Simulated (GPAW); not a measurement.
Runs of GPAW 26.7.0 on BaH2. It takes space group P6_3/mmc (No. 194, hexagonal). Conventional cell: a = 4.462 Å, b = 4.462 Å, c = 6.055 Å, α = 90.00°, β = 90.00°, γ = 120.00°. Around Ba (site symmetry -6m2) lie 3 H at 2.58 Å. Around H (site symmetry -3m) lie 6 Ba at 2.99 Å and 8 H at 2.99 to 3.03 Å. H (site symmetry -6m2) is surrounded by 3 Ba at 2.58 Å. The cell comes from a database or a generator and needn't be the stable form of this composition.

```csv
task,level,potentials or basis,cell,k mesh,band path,band points,gap on the mesh (eV),pressure (GPa)
band structure,r2SCAN,"GPAW PAW data sets (gpaw-data 1.2.1), pw",as given,6 × 6 × 4,"GMKGALHA,LM,KH",100,2.16,-0.3
single point,PBE,"GPAW PAW data sets (gpaw-data 1.2.1), pw","atoms moved at random, drawn with an rms of 0.05 Å",7 × 7 × 5,-,-,1.89,-0.2
single point,PBE,"GPAW PAW data sets (gpaw-data 1.2.1), pw",as given,7 × 7 × 5,-,-,1.90,-0.2
single point,TB-mBJ,"GPAW PAW data sets for LDA (gpaw-data 1.2.1), pw",as given,6 × 6 × 4,-,-,(a),-
```

Alike in all rows: no spin polarisation; cutoff (eV) 600; smearing fermi-dirac 0.05 eV.

**Question.** Fill in the values left out.

**Answer.** (a) 3.02.

Caveats: spin-orbit coupling is left out, which moves the levels of the heavy elements; the PAW data sets were made with another functional, which shifts forces and pressure a little (some runs); an odd mesh through Γ misses points on the zone boundary, where band edges often lie (some runs); a model potential gives levels but no total energy (some runs).

A k mesh can miss the band edges, and the runs leave out spin-orbit coupling on Ba.

Wall time of the runs with 6 atoms in the input: PBE single point (2 runs), 49 s to 2.9 min each; TB-mBJ single point, 1.9 min; r2SCAN band structure, 8.2 min. They ran on one thread of Arm Neoverse V2. The times give a sense of scale, and aren't a controlled comparison. The hosts were shared with other jobs, which can slow a run.
